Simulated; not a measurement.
The system is SnSb (Stistaite).

```
CELL_PARAMETERS angstrom
2.15341 1.24327 3.57375
-2.15341 1.24327 3.57375
0.00000 -2.48655 3.57375
ATOMIC_POSITIONS crystal
Sb 0.50000 0.50000 0.50000
Sn 0.00000 0.00000 0.00000
```

| Item | Value |
| --- | --- |
| Program | unnamed code |
| Task | relaxation of cell and atoms |
| Functional | RPBE |
| Dispersion | D4 |
| Potentials or basis | all-electron LAPW, scalar-relativistic |
| Basis error allowed | 0.001 eV/atom |
| k mesh | 8 × 8 × 8 |
| Occupations | fermi-dirac, width 0.05 eV |
| Spin | no spin polarisation |

At the start: volume 28.70 Å³/atom.

Task: Where does the relaxation end?

Result: Over 5 steps the energy falls by 5.5 meV/atom and the volume is 27.85 Å³/atom (-3.0 %); space group Fm-3m (No. 225, to 0.05 Å).

The path:
```csv
step,energy change (eV),largest force (eV/Å),volume (Å³)
1,0.0000,0.0000,57.41
2,-0.0072,0.0000,54.68
3,-0.0109,0.0000,55.77
4,-0.0109,0.0000,55.70
5,-0.0109,0.0000,55.70
```

Final structure:
```
CELL_PARAMETERS angstrom
2.14340 1.23749 3.50020
-2.14340 1.23749 3.50020
0.00000 -2.47499 3.50020
ATOMIC_POSITIONS crystal
Sb 0.50000 0.50000 0.50000
Sn 0.00000 0.00000 0.00000
```

The RPBE+D4 cell relaxation behind this (2 atoms in its input) needed 57 s of wall time on one thread of Arm Neoverse V1, with a peak memory of 0.43 GiB. Launch command: `dft run input.yaml --threads 1 --pin off --max-ram 3072MiB --backend cpu --events-out ev --progress --plain --runs-dir out`. The host was shared, so the time is rough. The program was a development build.
